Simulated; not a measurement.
## What is wrong with this input? (CdHgTe2)

Someone meant to compute CdHgTe2 with PBE, plane waves and PAW and wrote this input.

```yaml
crystal:
  lattice:
    - [2.3236307016, 1.341548811, 7.5833531998]
    - [-2.3236307016, 1.341548811, 7.5833531998]
    - [0.0, -2.6830976221, 7.5833531998]
  atoms:
    - { symbol: Cd, position: [0.99982653, 0.99982653, 0.99982653] }
    - { symbol: Hg, position: [0.50000908, 0.50000908, 0.50000908], spin: 2.0 }
    - { symbol: Te, position: [0.12481884, 0.12481884, 0.12481884] }
    - { symbol: Te, position: [0.62534555, 0.62534555, 0.62534555] }
basis:
  ecutwfc: 420
kpoints:
  mp_grid: { grid: [12, 12, 12] }
hamiltonian:
  xc: pbe
scf:
  occupations: { method: gaussian, width: 0.1 }
output:
  forces: true
  stress: true
  eigenvalues: true
  populations: true
magnetization:
  spin_polarized: false
```

Command:

```bash
dft run input.yaml --threads 1 --pin off --max-ram 2560MiB --backend cpu --events-out ev --progress --plain --runs-dir out
```

Output, shortened:

```text
Error: inconsistent input (magnetization.spin_polarized): false but per-atom `spin:`, `per_species`, `initial_magnetization`, `magnetic_field`, or `spin_locking` is set
```

Task: What is the cause?
A. An atom left out of the cell, with fixed occupations
B. No empty bands beside a smearing
C. An unconverged density accepted at the iteration limit
D. Starting moments without spin polarisation
E. A charge on a gapped cell under fixed occupations

Result: D. Moments need two spin channels. The cure is the moments removed, as this run is meant to be without spin (a magnetic crystal would need spin polarisation switched on instead).

Fix:

```diff
 crystal:
   atoms:
-    - { symbol: Hg, position: [0.50000908, 0.50000908, 0.50000908], spin: 2.0 }
+    - { symbol: Hg, position: [0.50000908, 0.50000908, 0.50000908] }
-magnetization:
-  spin_polarized: false
```

Result of the mended run: a pressure of 1.09 GPa, a largest force of 0.023 eV/Å, no gap.

The mended run took 89 s on 1 thread of Intel(R) Xeon(R) Platinum 8488C (Sapphire Rapids), on a shared host, peak memory 1 GiB.